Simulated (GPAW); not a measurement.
# TmN (Fm-3m) in GPAW: convergence with plane-wave cutoff (eV)

Aim: find how far plane-wave cutoff (eV) must go before the results for TmN settle, at PBE. This setting moves, with any that are tied to it; all else stays.

Program: GPAW 26.7.0. These are calculated values, not measurements. Logs are shortened: lines on timing, memory, paths and dates and some standing lists are left out, and cuts for length are marked. The log counts tension as positive stress, the text compression.

## Step 1: The structure

The structure is cubic, space group Fm-3m (No. 225). The conventional cell has a = 4.809 Å, b = 4.809 Å, c = 4.809 Å, α = 90.00°, β = 90.00°, γ = 90.00°. Tm (site symmetry m-3m) has 6 N at 2.40 Å as nearest neighbours. N (site symmetry m-3m) has 6 Tm at 2.40 Å as nearest neighbours.

## Step 2: With plane-wave cutoff (eV) 300

Input file run.py:

```python
from ase import Atoms
from ase.dft.bandgap import bandgap
from ase.io import write
from ase.units import GPa
from gpaw import GPAW, PW, setup_paths

setup_paths.insert(0, '.')

atoms = Atoms(['Tm', 'N'],
              cell=[[0.0, 2.4045, 2.4045],
                    [2.4045, 0.0, 2.4045],
                    [2.4045, 2.4045, 0.0]],
              scaled_positions=[[0.0, 0.0, 0.0],
                                [0.5, 0.5, 0.5]],
              pbc=True)
atoms.set_initial_magnetic_moments([2.0, 0.0])

calc = GPAW(mode=PW(300),
            xc='PBE',
            kpts={'size': (7, 7, 7), 'gamma': True},
            occupations={'name': 'fermi-dirac', 'width': 0.05},
            setups={'N': 'jth', 'Tm': 'jth'},
            nbands=-14,
            convergence={'density': 1e-05, 'energy': 1e-05},
            maxiter=100,
            txt='gpaw.txt')
atoms.calc = calc
energy = atoms.get_potential_energy()
forces = atoms.get_forces()
stress = atoms.get_stress()
calc.write('gs.gpw')
write('result.traj', atoms)
print(f'Energy: {energy:.6f} eV')
print('Forces (eV/A):')
print(forces.round(4))
print('Stress (GPa):', (stress / GPa).round(3))
print('Moments:', calc.get_magnetic_moments().round(3))
print('Fermi level:', round(calc.get_fermi_level(), 4), 'eV')
print(f'Gap: {bandgap(calc)[0]:.4f} eV, direct: {bandgap(calc, direct=True)[0]:.4f} eV')
```

Potentials or basis: JTH PAW 2.0, PBE, pw.

Launch:

```console
> OMP_NUM_THREADS=1 python run.py
```

gpaw.txt:

```text
__  _  _
 | _ |_)|_||  |
 |__||  | ||/\| - 26.7.0

Input parameters:
  mode=PW(ecut=300.0),
  convergence={'density': 1e-05, 'energy': 1e-05},
  kpts=MonkhorstPack(size=(7, 7, 7), gamma=True),
  maxiter=100,
  nbands=-14,
  occupations=Occupations(name='fermi-dirac', width=0.05),
  setups={'N': 'jth', 'Tm': 'jth'},
  xc=XC(name='PBE')

Diagonalizing LCAO Hamiltonian
Converting LCAO to pw mode

               N

       Tm

Atoms  # Å, Bohr magnetons
|   | symbol |        x |        y |        z |    initial magnetic moments |
|---|--------|----------|----------|----------|-----------------------------|
| 0 |     Tm | 0.000000 | 0.000000 | 0.000000 | ( 0.0000,  0.0000,  2.0000) |
| 1 |      N | 2.404500 | 2.404500 | 2.404500 | ( 0.0000,  0.0000,  0.0000) |

Unit cell  # Å
| periodic |        x |        y |        z |  lengths |    angles |
|----------|----------|----------|----------|----------|-----------|
|      yes | 0.000000 | 2.404500 | 2.404500 | 3.400477 | 60.000000 |
|      yes | 2.404500 | 0.000000 | 2.404500 | 3.400477 | 60.000000 |
|      yes | 2.404500 | 2.404500 | 0.000000 | 3.400477 | 60.000000 |

Number of symmetries: 48
Symmetry operations  # r_c * U_cc + t_c -> r_c
|    | kind |            matrix            |
|----|------|------------------------------|
|  0 |  σ   |  1, 0, 0,  1, 0,-1,  1,-1, 0 |
|  1 |  C2  |  1, 0, 0,  1,-1, 0,  1, 0,-1 |
|  2 |  E   |  1, 0, 0,  0, 1, 0,  0, 0, 1 |
|  3 |  σ   |  1, 0, 0,  0, 0, 1,  0, 1, 0 |
|  4 |  C4  |  1, 0,-1,  1, 0, 0,  1,-1, 0 |
|  5 |  S6  |  1, 0,-1,  1,-1, 0,  1, 0, 0 |
|  6 |  σ   |  1, 0,-1,  0, 1,-1,  0, 0,-1 |
|  7 |  C3  |  1, 0,-1,  0, 0,-1,  0, 1,-1 |
|  8 |  S6  |  1,-1, 0,  1, 0, 0,  1, 0,-1 |
|  9 |  C4  |  1,-1, 0,  1, 0,-1,  1, 0, 0 |
| 10 |  C3  |  1,-1, 0,  0,-1, 1,  0,-1, 0 |
| 11 |  σ   |  1,-1, 0,  0,-1, 0,  0,-1, 1 |
| 12 |  σ   |  0, 1, 0,  1, 0, 0,  0, 0, 1 |
| 13 |  C4  |  0, 1, 0,  0, 1,-1, -1, 1, 0 |
| 14 |  C3  |  0, 1, 0,  0, 0, 1,  1, 0, 0 |
| 15 |  S6  |  0, 1, 0, -1, 1, 0,  0, 1,-1 |
| 16 |  C2  |  0, 1,-1,  1, 0,-1,  0, 0,-1 |
| 17 |  σ   |  0, 1,-1,  0, 1, 0, -1, 1, 0 |
| 18 |  S4  |  0, 1,-1,  0, 0,-1,  1, 0,-1 |
| 19 |  C4  |  0, 1,-1, -1, 1, 0,  0, 1, 0 |
| 20 |  C3  |  0, 0, 1,  1, 0, 0,  0, 1, 0 |
| 21 |  σ   |  0, 0, 1,  0, 1, 0,  1, 0, 0 |
| 22 |  S6  |  0, 0, 1,  0,-1, 1, -1, 0, 1 |
| 23 |  C4  |  0, 0, 1, -1, 0, 1,  0,-1, 1 |
| 24 |  S4  |  0, 0,-1,  1, 0,-1,  0, 1,-1 |
| 25 |  C3  |  0, 0,-1,  0, 1,-1,  1, 0,-1 |
| 26 |  C2  |  0, 0,-1,  0,-1, 0, -1, 0, 0 |
| 27 |  S6  |  0, 0,-1, -1, 0, 0,  0,-1, 0 |
| 28 |  S4  |  0,-1, 1,  1,-1, 0,  0,-1, 0 |
| 29 |  C4  |  0,-1, 1,  0, 0, 1, -1, 0, 1 |
| 30 |  C2  |  0,-1, 1,  0,-1, 0,  1,-1, 0 |
| 31 |  σ   |  0,-1, 1, -1, 0, 1,  0, 0, 1 |
| 32 |  C3  |  0,-1, 0,  1,-1, 0,  0,-1, 1 |
| 33 |  S6  |  0,-1, 0,  0, 0,-1, -1, 0, 0 |
| 34 |  S4  |  0,-1, 0,  0,-1, 1,  1,-1, 0 |
| 35 |  C2  |  0,-1, 0, -1, 0, 0,  0, 0,-1 |
| 36 |  C2  | -1, 1, 0,  0, 1, 0,  0, 1,-1 |
| 37 |  S6  | -1, 1, 0,  0, 1,-1,  0, 1, 0 |
| 38 |  S4  | -1, 1, 0, -1, 0, 1, -1, 0, 0 |
| 39 |  C3  | -1, 1, 0, -1, 0, 0, -1, 0, 1 |
| 40 |  S6  | -1, 0, 1,  0, 0, 1,  0,-1, 1 |
| 41 |  C2  | -1, 0, 1,  0,-1, 1,  0, 0, 1 |
| 42 |  C3  | -1, 0, 1, -1, 1, 0, -1, 0, 0 |
| 43 |  S4  | -1, 0, 1, -1, 0, 0, -1, 1, 0 |
| 44 |  C2  | -1, 0, 0,  0, 0,-1,  0,-1, 0 |
| 45 |  i   | -1, 0, 0,  0,-1, 0,  0, 0,-1 |
| 46 |  σ   | -1, 0, 0, -1, 1, 0, -1, 0, 1 |
| 47 |  C2  | -1, 0, 0, -1, 0, 1, -1, 1, 0 |

BZ-sampling:
  Number of BZ points: 343
  Number of IBZ points: 20

  Monkhorst-Pack size: [7, 7, 7]
  Monkhorst-Pack shift: [0, 0, 0]

K-points  # in reciprocal-cell coordinates
|     |                                coordinates |     weight |
|-----|--------------------------------------------|------------|
|   0 | (  0.00000000,   0.00000000,   0.00000000) | 0.00291545 |
|   1 | (  0.14285714,   0.14285714,   0.00000000) | 0.01749271 |
|   2 | (  0.14285714,   0.14285714,   0.14285714) | 0.02332362 |
|   3 | (  0.28571429,   0.14285714,   0.14285714) | 0.03498542 |
|   4 | (  0.28571429,   0.28571429,   0.00000000) | 0.01749271 |
|   5 | (  0.28571429,   0.28571429,   0.14285714) | 0.06997085 |
|   6 | (  0.28571429,   0.28571429,   0.28571429) | 0.02332362 |
|   7 | (  0.42857143,  -0.28571429,  -0.28571429) | 0.03498542 |
|   8 | (  0.42857143,   0.28571429,  -0.42857143) | 0.13994169 |
|   9 | (  0.42857143,   0.28571429,  -0.28571429) | 0.06997085 |
| ... |                                            |            |
|  19 | (  0.42857143,   0.42857143,   0.42857143) | 0.02332362 |

Plane wave coefficients: 336
Cutoff: 300.0 eV

Spin-components: 2 (collinear spins)
Bands:           29
Projectors:      12
Spin-degeneracy: 1
Datatype:        complex128

Parallelization:
  kpt:    1
  domain: 1
  band:   1

Density:
  Valence electrons: 28.0
  Components: 2
  Grid points: [14 14 14]
  Charge: 0.0  # |e|

Potential:
  Grid points: [14 14 14]

species:
  Tm:
    name:    Thulium
    Z:       69.0
    valence: 23
    core:    46
    charge:  0.0  # [|e|]
    compensation charges:
      type: sinc
      rc: 1.23  # [Å]
      lmax: 2
    cutoffs:
      filter: 1.33  # [Å]
      core: 1.66  # [Å]
    projectors
    | kind |    occ | energy [eV] | rcut [Å] |
    |------|--------|-------------|----------|
    |   5s |  2.000 |     -57.662 |    1.064 |
    |   6s |  2.000 |      -4.492 |    1.064 |
    |   5p |  6.000 |     -30.387 |    1.329 |
    |    p |        |      40.817 |    1.329 |
    |   5d |  1.000 |      -1.973 |    1.329 |
    |    d |        |      27.211 |    1.329 |
    |   4f | 12.000 |      -9.566 |    1.329 |
    |    f |        |      27.211 |    1.329 |

    Using partial waves for Tm as LCAO basis

  N:
    name:    Nitrogen
    Z:       7.0
    valence: 5
    core:    2
    charge:  0.0  # [|e|]
    compensation charges:
      type: sinc
      rc: 0.53  # [Å]
      lmax: 2
    cutoffs:
      filter: 0.64  # [Å]
      core: 0.98  # [Å]
    projectors
    | kind |    occ | energy [eV] | rcut [Å] |
    |------|--------|-------------|----------|
    |   2s |  2.000 |     -18.583 |    0.585 |
    |    s |        |      27.211 |    0.585 |
    |   2p |  3.000 |      -7.090 |    0.638 |
    |    p |        |      29.933 |    0.585 |

    Using partial waves for N as LCAO basis

Reference energy: -370666.452730  # eV

eigensolver:
  PPCG
  Converge bands: occupied
  niter=2

density mixing:
  MSR1-Mixer
  Pratt-step length: 0.05
  Maximum mixing coefficient: 0.75
  Old densities: 10
  SVD Regularization: 0.005
  Good broyden scale: 1.0
  Trust region scale: 1.0
  Backstep threshold: 4.0
  History deletion threshold: 6.0
  Fourier metric: weight=20.0, sigma=0.015

occupation numbers:
  Fermi-Dirac:
    width: 0.0500  # eV

poisson solver:
  ecut: 2400.0  # eV

xc functional:
  name: PBE with 2 nearest neighbor stencil

convergence criteria:
- Maximum integral of absolute [dens]ity change: 1e-05 electrons / valence electron
- Maximum [total energy] change in last 3 cyles: 1e-05 eV / valence electron
- Maximum integral of absolute [eigenst]ate change: 4e-08 eV^2 / valence electron
maximum number of iterations: 100

SCF iterations
|iter     | |      energy | eigst |  dens |  magmom |
|---------|-|-------------|-------|-------|---------|
|iter:   1| |  -29.788542 | +0.03 |       |  +1.9521|
|iter:   2| |  -18.918969 | -1.35 | -0.49 |  +2.0800|
|iter:   3| |  -16.930136 | -2.54 | -0.89 |  +2.0753|
|iter:   4| |  -15.914054 | -2.22 | -1.00 |  +2.0480|
|iter:   5| |  -15.679957 | -2.76 | -1.05 |  +2.0083|
|iter:   6| |  -15.404567 | -2.19 | -1.16 |  +1.9176|
|iter:   7| |  -15.329314 | -2.47 | -1.38 |  +1.8683|
|iter:   8| |  -15.312157 | -3.57 | -1.57 |  +1.8429|
|iter:   9| |  -15.323410 | -2.47 | -1.71 |  +1.8074|
|iter:  10| |  -15.301614 | -3.89 | -1.89 |  +1.8040|
|iter:  11| |  -15.301588 | -4.33 | -2.19 |  +1.8058|
|iter:  12| |  -15.300795 | -4.00 | -2.32 |  +1.8260|
|iter:  13| |  -15.300966 | -5.37 | -2.65 |  +1.8343|
|iter:  14| |  -15.301118 | -6.63 | -3.19 |  +1.8427|
|iter:  15| |  -15.301146c| -7.25 | -3.69 |  +1.8463|
|iter:  16| |  -15.301094c| -7.21 | -3.77 |  +1.8465|
|iter:  17| |  -15.301109c| -8.29c| -4.14 |  +1.8467|
|iter:  18| |  -15.301111c| -8.53c| -5.07c|  +1.8467|

Converged in 18 steps
Energy contributions relative to reference atoms: (reference = -370666.452730)

Energy contributions:
  Kinetic:          27.867048
  Coulomb:         -23.251881
  Zero:             -0.532037
  External:          0.000000
  Xc:              -19.336553
  Entropy:          -0.095374
  Spinorbit:         0.000000
  ----------------------------
  Free energy:     -15.348798
  Extrapolated:    -15.301111

dipole moment: (-25.863275, -25.863275, -25.863275)  # |e|*Ang

Total magnetic moment: (0.000000, 0.000000, 1.846671)

Local magnetic moments
|        x |        y |        z |
|----------|----------|----------|
| 0.000000 | 0.000000 | 1.682289 |  # Tm   0
| 0.000000 | 0.000000 | 0.083579 |  # N    1

Fermi level: 7.212
Eigenvalues  # (at kpt = [0.000, 0.000, 0.000])
| band index |      eig [eV] | occ [0-1] |      eig [eV] | occ [0-1] |
|------------|---------------|-----------|---------------|-----------|
|          0 |       -42.776 |     1.000 |       -42.073 |     1.000 |
|        ... |               |           |               |           |
|          4 |        -7.006 |     1.000 |        -6.790 |     1.000 |
|          5 |         5.017 |     1.000 |         5.958 |     1.000 |
|          6 |         5.017 |     1.000 |         5.958 |     1.000 |
|          7 |         5.018 |     1.000 |         5.960 |     1.000 |
|          8 |         5.759 |     1.000 |         6.880 |     0.999 |
|          9 |         5.851 |     1.000 |         7.177 |     0.667 |
[... 8 lines left out ...]
|         18 |        10.929 |     0.000 |        11.057 |     0.000 |
|         19 |        13.111 |     0.000 |        13.325 |     0.000 |
|        ... |               |           |               |           |
|         28 |        37.097 |     0.000 |        37.357 |     0.000 |

No gap
No difference between direct/indirect transitions

Forces  # eV/Ang
|        x |       y |       z |
|----------|---------|---------|
|  0.00000 | 0.00000 | 0.00000 |  # Tm   0
| -0.00000 | 0.00000 | 0.00000 |  # N    1

Stress tensor  # eV/Ang^3
|        x |        y |        z |
|----------|----------|----------|
| 0.122646 | 0.000000 | 0.000000 |
| 0.000000 | 0.122646 | 0.000000 |
| 0.000000 | 0.000000 | 0.122646 |

# Writing to gs.gpw (mode='')
```

Run time: 25 s. Hardware: 1 thread of Arm Neoverse V1, shared host; peak memory 0.14 GiB.

Results:

```yaml
Free_energy: -15.3488 eV
Pressure: -19.7 GPa
Band_gap_on_the_k_mesh: none (metal or under the smearing width)
Net_moment: 1.85 μB per cell
Site_moments: Tm +1.68; N +0.08 μB
```

## Step 3: With plane-wave cutoff (eV) 350

Changes to run.py since step 2:

```diff
@@ -17,3 +17,3 @@
 
-calc = GPAW(mode=PW(300),
+calc = GPAW(mode=PW(350),
             xc='PBE',
```

Potentials or basis: JTH PAW 2.0, PBE, pw.

Launch:

```console
> OMP_NUM_THREADS=1 python run.py
```

Run time: 29 s. Hardware: 1 thread of Arm Neoverse V1, shared host; peak memory 0.15 GiB.

What came out:

* Free energy: -16.3424 eV
* Pressure: -8.5 GPa
* Band gap on the k mesh: none (metal or under the smearing width)
* Net moment: 1.87 μB per cell
* Site moments: Tm +1.69; N +0.09 μB

## Step 4: With plane-wave cutoff (eV) 400

Changes to run.py since step 3:

```diff
@@ -17,3 +17,3 @@
 
-calc = GPAW(mode=PW(350),
+calc = GPAW(mode=PW(400),
             xc='PBE',
```

Launch:

```console
> OMP_NUM_THREADS=1 python run.py
```

Run time: 30 s. Hardware: 1 thread of Arm Neoverse V1, shared host; peak memory 0.15 GiB.

Results:

- Free energy: -16.8454 eV
- Pressure: -3.0 GPa
- Band gap on the k mesh: none (metal or under the smearing width)
- Net moment: 1.87 μB per cell
- Site moments: Tm +1.69; N +0.09 μB

## Step 5: With plane-wave cutoff (eV) 500

Changes to run.py since step 4:

```diff
@@ -17,3 +17,3 @@
 
-calc = GPAW(mode=PW(400),
+calc = GPAW(mode=PW(500),
             xc='PBE',
```

Launch:

```console
> OMP_NUM_THREADS=1 python run.py
```

Wall time 51 s (1 thread of Arm Neoverse V1, shared host); peak memory 0.16 GiB.

What came out:

* Free energy: -17.2513 eV
* Pressure: 3.8 GPa
* Band gap on the k mesh: none (metal or under the smearing width)
* Net moment: 1.87 μB per cell
* Site moments: Tm +1.70; N +0.09 μB

## Step 6: With plane-wave cutoff (eV) 600

Changes to run.py since step 5:

```diff
@@ -17,3 +17,3 @@
 
-calc = GPAW(mode=PW(500),
+calc = GPAW(mode=PW(600),
             xc='PBE',
```

Potentials or basis: JTH PAW 2.0, PBE, pw.

Launch:

```console
> OMP_NUM_THREADS=1 python run.py
```

Run time: 48 s. Hardware: 1 thread of Arm Neoverse V1, shared host; peak memory 0.17 GiB.

It converged, with:

```yaml
Free_energy: -17.3192 eV
Pressure: 5.5 GPa
Band_gap_on_the_k_mesh: none (metal or under the smearing width)
Net_moment: 1.87 μB per cell
Site_moments: Tm +1.70; N +0.09 μB
```

## Step 7: With plane-wave cutoff (eV) 700

Changes to run.py since step 6:

```diff
@@ -17,3 +17,3 @@
 
-calc = GPAW(mode=PW(600),
+calc = GPAW(mode=PW(700),
             xc='PBE',
```

Launch:

```console
> OMP_NUM_THREADS=1 python run.py
```

Wall time 76 s (1 thread of Arm Neoverse V1, shared host); peak memory 0.18 GiB.

Results (log left out):

```
Free energy            : -17.3288 eV
Pressure               : 6.0 GPa
Band gap on the k mesh : none (metal or under the smearing width)
Net moment             : 1.87 μB per cell
Site moments           : Tm +1.70; N +0.09 μB
```

## Step 8: With plane-wave cutoff (eV) 800

Changes to run.py since step 7:

```diff
@@ -17,3 +17,3 @@
 
-calc = GPAW(mode=PW(700),
+calc = GPAW(mode=PW(800),
             xc='PBE',
```

Launch:

```console
> OMP_NUM_THREADS=1 python run.py
```

Run time: 92 s. Hardware: 1 thread of Arm Neoverse V1, shared host; peak memory 0.21 GiB.

The run converged. Its results:

- Free energy: -17.3314 eV
- Pressure: 5.8 GPa
- Band gap on the k mesh: none (metal or under the smearing width)
- Net moment: 1.87 μB per cell
- Site moments: Tm +1.70; N +0.09 μB

## Step 9: With plane-wave cutoff (eV) 1000

Changes to run.py since step 8:

```diff
@@ -17,3 +17,3 @@
 
-calc = GPAW(mode=PW(800),
+calc = GPAW(mode=PW(1000),
             xc='PBE',
```

Potentials or basis: JTH PAW 2.0, PBE, pw.

Launch:

```console
> OMP_NUM_THREADS=1 python run.py
```

It took 95 s on 1 thread of Arm Neoverse V1, shared host; peak memory 0.23 GiB.

It converged, with:

```
Free energy            : -17.3461 eV
Pressure               : 5.8 GPa
Band gap on the k mesh : none (metal or under the smearing width)
Net moment             : 1.87 μB per cell
Site moments           : Tm +1.70; N +0.09 μB
```

## Step 10: With plane-wave cutoff (eV) 1200

Changes to run.py since step 9:

```diff
@@ -17,3 +17,3 @@
 
-calc = GPAW(mode=PW(1000),
+calc = GPAW(mode=PW(1200),
             xc='PBE',
```

Launch:

```console
> OMP_NUM_THREADS=1 python run.py
```

It took 2.5 min on 1 thread of Arm Neoverse V1, shared host; peak memory 0.26 GiB.

The run converged. Its results:

| Quantity | Value |
| --- | --- |
| Free energy | -17.3500 eV |
| Pressure | 6.2 GPa |
| Band gap on the k mesh | none (metal or under the smearing width) |
| Net moment | 1.87 μB per cell |
| Site moments | Tm +1.70; N +0.09 μB |

## Step 11: Result

| plane-wave cutoff (eV) | energy less the tightest run, at zero smearing (meV/atom) | pressure (GPa) | largest site moment (μB) | SCF cycles | CPU time (s) | peak memory (GiB) |
| --- | --- | --- | --- | --- | --- | --- |
| 300 | 1000.47 | -19.65 | 1.68 | 18 | 25 | 0.14 |
| 350 | 503.64 | -8.48 | 1.69 | 20 | 29 | 0.15 |
| 400 | 252.22 | -2.97 | 1.69 | 19 | 30 | 0.15 |
| 500 | 49.29 | 3.82 | 1.70 | 21 | 51 | 0.16 |
| 600 | 15.41 | 5.53 | 1.70 | 22 | 48 | 0.17 |
| 700 | 10.61 | 5.97 | 1.70 | 22 | 76 | 0.18 |
| 800 | 9.31 | 5.82 | 1.70 | 22 | 92 | 0.21 |
| 1000 | 1.93 | 5.83 | 1.70 | 22 | 95 | 0.23 |
| 1200 | 0.00 | 6.16 | 1.70 | 22 | 150 | 0.26 |

Against the tightest run, the largest site moment stays within 0.02 μB from 300 on. Not settled before the last step: the energy (to 1 meV/atom), the pressure (to 0.1 GPa). The tightest run that finished is the yardstick and may itself not be fully converged.

Caveats: one-centre terms of the f shell are cut off; the magnetic or orbital state may not be the lowest; the program truncates these outside data sets; spin-orbit coupling is left out, which moves the levels of the heavy elements; without U or exact exchange the f levels are misplaced, which can close gaps and shift moments and volumes.
